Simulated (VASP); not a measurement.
# TiNi (Pm-3m) in VASP: notebook, part 2 of 2

VASP 6.6.1. The steps go on from the part before.

## 4. Density of states, PBE+U, collinear spin, antiferromagnetic start

The input, POSCAR:

```
TiNi
1.0
    2.9880661300      0.0000000000      0.0000000000
    0.0000000000      2.9880661300      0.0000000000
    0.0000000000      0.0000000000      2.9880661300
Ni Ti
1 1
Direct
    0.0000000000      0.0000000000      0.0000000000
    0.5000000000      0.5000000000      0.5000000000
```

The input, INCAR.step1:

```
SYSTEM = TiNi
  PREC = Accurate
  ENCUT = 520
  EDIFF = 1E-7
  ISMEAR = -1
  SIGMA = 0.05
  LREAL = .FALSE.
  LASPH = .TRUE.
  NELM = 120
  ALGO = Normal
  ISIF = 2
  LWAVE = .FALSE.
  LCHARG = .TRUE.
  ISPIN = 2
  MAGMOM = 1 -1
  LMAXMIX = 4
  LDAU = .TRUE.
  LDAUTYPE = 2
  LDAUL = 2 2
  LDAUU = 3 3
  LDAUJ = 0 0
  LDAUPRINT = 1
  GGA = PE
  NBANDS = 22
```

The input, KPOINTS.step1:

```
Automatic mesh
0
G
  7 7 7
  0 0 0
```

The input, INCAR.step2:

```
SYSTEM = TiNi
  PREC = Accurate
  ENCUT = 520
  EDIFF = 1E-7
  ISMEAR = -5
  SIGMA = 0.05
  LREAL = .FALSE.
  LASPH = .TRUE.
  NELM = 120
  ALGO = Normal
  ISIF = 2
  LWAVE = .FALSE.
  LCHARG = .FALSE.
  ISPIN = 2
  MAGMOM = 1 -1
  LORBIT = 11
  LMAXMIX = 4
  LDAU = .TRUE.
  LDAUTYPE = 2
  LDAUL = 2 2
  LDAUU = 3 3
  LDAUJ = 0 0
  LDAUPRINT = 1
  GGA = PE
  NBANDS = 22
  NEDOS = 2001
  ICHARG = 11
```

The input, KPOINTS.step2:

```
Automatic mesh
0
G
  11 11 11
  0 0 0
```

Potentials or basis: VASP PAW PBE potentials, release 64 (Ni, Ti_sv).

The run is started by

```sh
> cat potpaw_PBE.64/Ni/POTCAR potpaw_PBE.64/Ti_sv/POTCAR > POTCAR
> cp INCAR.step1 INCAR
> cp KPOINTS.step1 KPOINTS
> mpirun -np 1 vasp_std > vasp.out
> cp INCAR.step2 INCAR
> cp KPOINTS.step2 KPOINTS
> mpirun -np 1 vasp_std > vasp.out
```

OUTCAR:

```text
SYSTEM = TiNi
   PREC = Accurate
   ENCUT = 520
   EDIFF = 1E-7
   ISMEAR = -5
   LREAL = .FALSE.
   LASPH = .TRUE.
   NELM = 120
   ISIF = 2
   ISPIN = 2
   LORBIT = 11
   GGA = PE
   ICHARG = 11

 ion  position               nearest neighbor table
   1  0.000  0.000  0.000-   2 2.59   2 2.59   2 2.59   2 2.59   2 2.59   2 2.59   2 2.59   2 2.59

   2  0.500  0.500  0.500-   1 2.59   1 2.59   1 2.59   1 2.59   1 2.59   1 2.59   1 2.59   1 2.59

  LATTYP: Found a simple cubic cell.
 ALAT       =     2.9880661300

  Lattice vectors:

 A1 = (   2.9880661300,   0.0000000000,   0.0000000000)
 A2 = (   0.0000000000,   2.9880661300,   0.0000000000)
 A3 = (   0.0000000000,   0.0000000000,   2.9880661300)

Analysis of symmetry for initial positions (statically):
=====================================================================
 Subroutine PRICEL returns:
 Original cell was already a primitive cell.

 Routine SETGRP: Setting up the symmetry group for a
 simple cubic supercell.

 Subroutine GETGRP returns: Found 48 space group operations
 (whereof 48 operations were pure point group operations)
 out of a pool of 48 trial point group operations.

The static configuration has the point symmetry O_h .

Analysis of symmetry for dynamics (positions and initial velocities):
=====================================================================
 Subroutine PRICEL returns:
 Original cell was already a primitive cell.

 Routine SETGRP: Setting up the symmetry group for a
 simple cubic supercell.

 Subroutine GETGRP returns: Found 48 space group operations
 (whereof 48 operations were pure point group operations)
 out of a pool of 48 trial point group operations.

The dynamic configuration has the point symmetry O_h .

Analysis of structural, dynamic, and magnetic symmetry:
=====================================================================
 Subroutine PRICEL returns:
 Original cell was already a primitive cell.

 Routine SETGRP: Setting up the symmetry group for a
 simple cubic supercell.

 Subroutine GETGRP returns: Found 48 space group operations
 (whereof 48 operations were pure point group operations)
 out of a pool of 48 trial point group operations.

The overall configuration has the point symmetry O_h .

 Subroutine INISYM returns: Found 48 space group operations
 (whereof 48 operations are pure point group operations),
 and found     1 'primitive' translations

----------------------------------------------------------------------------------------

                                     Primitive cell

[... 162 lines left out ...]
  o =  0.8546  v =  0.0000  0.0000  0.0000  0.0000  0.0000  0.0000 -0.6756 -0.0000  0.7373  0.0000      0.0000  0.0000  0.0000  0.0000  0.0000  0.0000  0.0000  0.0000  0.0000  0.0000
  o =  0.8546  v =  1.0000  0.0000  0.0000  0.0000  0.0000  0.0000  0.0000  0.0000  0.0000  0.0000      0.0000  0.0000  0.0000  0.0000  0.0000  0.0000  0.0000  0.0000  0.0000  0.0000
  o =  0.8546  v =  0.0000 -0.9687  0.0000  0.2483  0.0000  0.0000  0.0000  0.0000  0.0000  0.0000      0.0000  0.0000  0.0000  0.0000  0.0000  0.0000  0.0000  0.0000  0.0000  0.0000
  o =  0.8546  v =  0.0000 -0.2483  0.0000 -0.9687 -0.0000  0.0000  0.0000  0.0000  0.0000  0.0000      0.0000  0.0000  0.0000  0.0000  0.0000  0.0000  0.0000  0.0000  0.0000  0.0000

atom =   2  type =  2  l = 2

 onsite density matrix

spin component  1

  0.1990  0.0000 -0.0000 -0.0000 -0.0000
  0.0000  0.1990 -0.0000  0.0000 -0.0000
 -0.0000 -0.0000  0.1339  0.0000 -0.0000
 -0.0000  0.0000  0.0000  0.1990  0.0000
 -0.0000 -0.0000 -0.0000  0.0000  0.1339

spin component  2

  0.1990  0.0000 -0.0000 -0.0000 -0.0000
  0.0000  0.1990 -0.0000  0.0000 -0.0000
 -0.0000 -0.0000  0.1340  0.0000 -0.0000
 -0.0000  0.0000  0.0000  0.1990  0.0000
 -0.0000 -0.0000 -0.0000  0.0000  0.1340

 occupancies and eigenvectors

  o =  0.1339  v =  0.0000  0.0000 -1.0000  0.0000 -0.0000  0.0000  0.0000  0.0000  0.0000  0.0000      0.0000  0.0000  0.0000  0.0000  0.0000  0.0000  0.0000  0.0000  0.0000  0.0000
  o =  0.1339  v =  0.0000 -0.0000  0.0000 -0.0000 -1.0000  0.0000  0.0000  0.0000  0.0000  0.0000      0.0000  0.0000  0.0000  0.0000  0.0000  0.0000  0.0000  0.0000  0.0000  0.0000
  o =  0.1340  v =  0.0000  0.0000  0.0000  0.0000  0.0000  0.0000 -0.0000 -1.0000 -0.0000  0.0000      0.0000  0.0000  0.0000  0.0000  0.0000  0.0000  0.0000  0.0000  0.0000  0.0000
  o =  0.1340  v =  0.0000  0.0000  0.0000  0.0000  0.0000  0.0000 -0.0000  0.0000 -0.0000  1.0000      0.0000  0.0000  0.0000  0.0000  0.0000  0.0000  0.0000  0.0000  0.0000  0.0000
  o =  0.1990  v =  1.0000  0.0000  0.0000  0.0000  0.0000  0.0000  0.0000  0.0000  0.0000  0.0000      0.0000  0.0000  0.0000  0.0000  0.0000  0.0000  0.0000  0.0000  0.0000  0.0000
  o =  0.1990  v =  0.0000 -0.9831  0.0000  0.1829  0.0000  0.0000  0.0000  0.0000  0.0000  0.0000      0.0000  0.0000  0.0000  0.0000  0.0000  0.0000  0.0000  0.0000  0.0000  0.0000
  o =  0.1990  v =  0.0000  0.1829  0.0000  0.9831 -0.0000  0.0000  0.0000  0.0000  0.0000  0.0000      0.0000  0.0000  0.0000  0.0000  0.0000  0.0000  0.0000  0.0000  0.0000  0.0000
  o =  0.1990  v =  0.0000  0.0000  0.0000  0.0000  0.0000  1.0000  0.0000  0.0000  0.0000  0.0000      0.0000  0.0000  0.0000  0.0000  0.0000  0.0000  0.0000  0.0000  0.0000  0.0000
  o =  0.1990  v =  0.0000  0.0000  0.0000  0.0000  0.0000  0.0000 -0.2148  0.0000 -0.9767 -0.0000      0.0000  0.0000  0.0000  0.0000  0.0000  0.0000  0.0000  0.0000  0.0000  0.0000
  o =  0.1990  v =  0.0000  0.0000  0.0000  0.0000  0.0000  0.0000 -0.9767  0.0000  0.2148  0.0000      0.0000  0.0000  0.0000  0.0000  0.0000  0.0000  0.0000  0.0000  0.0000  0.0000

 number of electron      21.9999986 magnetization      -0.0004681

 Free energy of the ion-electron system (eV)
  ---------------------------------------------------
  ext. energy  EPLUGINS =         0.00000000
  ---------------------------------------------------
  free energy    TOTEN  =        -9.82392750 eV

  energy without entropy =       -9.82392750  energy(sigma->0) =       -9.82392750

 E-fermi :   9.7452     XC(G=0): -12.4984

 val. band max:        9.6652490631   @ k =   0.4545   0.4545   0.0909
 cond. band min:       9.6902711742   @ k =   0.3636   0.0909   0.0909
 fundamental gap:      0.0250221111
 Fermi energy:         9.7451899425

 spin component 1

 k-point     1 :       0.0000    0.0000    0.0000
  band No.  band energies     occupation
      1     -48.4120      1.00000
      2     -24.4680      1.00000
      3     -24.4680      1.00000
      4     -24.4680      1.00000
      5       1.8497      1.00000
      6       5.6802      1.00000
[... 1193 lines left out ...]
     21      27.7562      0.00000
     22      27.8286      0.00000

 [... further k-points ...]

------------------------ aborting loop because EDIFF is reached ----------------------------------------

  FORCE on cell =-STRESS in cart. coord.  units (eV):
  Direction    XX          YY          ZZ          XY          YZ          ZX
  --------------------------------------------------------------------------------------
  -------------------------------------------------------------------------------------
  Total        2.2961574      2.2961574      2.2961574      0.0000000      0.0000000      0.0000000
  in kB      137.8928101    137.8928101    137.8928101      0.0000000      0.0000000      0.0000000
  external PRESSURE =     137.8928101 kB  Pullay stress =       0.0000000 kB

 VOLUME and BASIS-vectors are now :
 -----------------------------------------------------------------------------
  energy-cutoff  :      520.00
  volume of cell :       26.68
      direct lattice vectors                 reciprocal lattice vectors
     2.988066130  0.000000000  0.000000000     0.334664615  0.000000000  0.000000000
     0.000000000  2.988066130  0.000000000     0.000000000  0.334664615  0.000000000
     0.000000000  0.000000000  2.988066130     0.000000000  0.000000000  0.334664615

 POSITION                                       TOTAL-FORCE (eV/Angst)
 -----------------------------------------------------------------------------------
      0.00000      0.00000      0.00000         0.000000      0.000000      0.000000
      1.49403      1.49403      1.49403         0.000000      0.000000      0.000000
 -----------------------------------------------------------------------------------
    total drift:                                0.000000      0.000000     -0.000000

  FREE ENERGIE OF THE ION-ELECTRON SYSTEM (eV)
  ---------------------------------------------------
  free  energy   TOTEN  =        -9.8239275020 eV

  energy  without entropy=       -9.8239275020  energy(sigma->0) =       -9.82392750

 total charge

# of ion       s       p       d       tot
------------------------------------------
    1        0.573   0.480   8.508   9.560
    2        2.256   6.181   1.691  10.128
--------------------------------------------------
tot          2.829   6.661  10.198  19.688

 magnetization (x)

# of ion       s       p       d       tot
------------------------------------------
    1        0.000   0.000   0.000   0.000
    2        0.000   0.000  -0.000  -0.000
--------------------------------------------------
tot          0.000   0.000  -0.000  -0.000
```

Wall time 42 s (1 thread of Intel Xeon Platinum 8375C at 2.90GHz (Ice Lake), shared host); peak memory 0.18 GiB.

What came out:

| Quantity | Value |
| --- | --- |
| Net moment | 0.00 μB per cell |
| Valence electrons inside the program's atomic spheres | Ni 9.56; Ti 10.13 |

States per cell in windows of 1 eV (zero at the Fermi level; states under -8 eV left out):
```
from (eV)    up  down  Ni1_d_up  Ni1_d_down  Ti2_d_up  Ti2_d_down  Ni1_p_up  Ni1_p_down
     -8.0  0.04  0.04      0.00        0.00      0.00        0.00      0.00        0.00
     -7.0  0.10  0.10      0.00        0.00      0.00        0.00      0.00        0.00
     -6.0  0.18  0.18      0.01        0.01      0.01        0.01      0.01        0.01
     -5.0  0.54  0.54      0.15        0.15      0.06        0.06      0.02        0.02
     -4.0  1.70  1.70      1.08        1.08      0.18        0.18      0.04        0.04
     -3.0  3.05  3.05      2.44        2.44      0.23        0.23      0.06        0.06
     -2.0  0.52  0.52      0.26        0.26      0.08        0.08      0.04        0.04
     -1.0  0.94  0.93      0.35        0.35      0.30        0.30      0.07        0.07
      0.0  1.49  1.50      0.29        0.29      0.85        0.85      0.08        0.08
      1.0  1.03  1.03      0.10        0.10      0.76        0.76      0.03        0.03
      2.0  1.32  1.31      0.15        0.15      1.03        1.02      0.01        0.01
      3.0  0.30  0.30      0.02        0.02      0.21        0.21      0.02        0.02
      4.0  0.47  0.47      0.03        0.03      0.28        0.28      0.04        0.04
      5.0  0.28  0.28      0.02        0.02      0.12        0.12      0.04        0.04
      6.0  0.15  0.15      0.01        0.01      0.05        0.05      0.02        0.02
      7.0  0.17  0.17      0.01        0.01      0.04        0.04      0.02        0.02
```

Eigenvalues of the final occupation matrices:
```
    site  spin  trace               eigenvalues
site 1 d     1   4.26  0.85 0.85 0.85 0.85 0.85
site 1 d     2   4.26  0.85 0.85 0.85 0.85 0.85
site 2 d     1   0.86  0.13 0.13 0.20 0.20 0.20
site 2 d     2   0.87  0.13 0.13 0.20 0.20 0.20
```

Caveat: the U is typed as a test and isn't derived for this compound; tetrahedron occupations give inexact forces and stress in metals. The state reached can hang on the start; a lower one may exist.

## 5. Summary

```csv
level,U,moment (μB)
PBE,-,0.00
PBE+U,"Ni d U = 2 eV, Ti d U = 2 eV",0.00
PBE+U,"Ni d U = 3 eV, Ti d U = 3 eV",0.00
```

Alike in all rows: task density of states; potentials or basis VASP PAW PBE potentials, release 64 (Ni, Ti_sv); spin collinear, antiferromagnetic start; cell as given; k mesh 7 × 7 × 7; cutoff (eV) 520; smearing fermi-dirac 0.05 eV.

Caveats: tetrahedron occupations give inexact forces and stress in metals; the U is typed as a test and isn't derived for this compound (some runs).

Absolute energies hang on the potentials; compare differences alone.
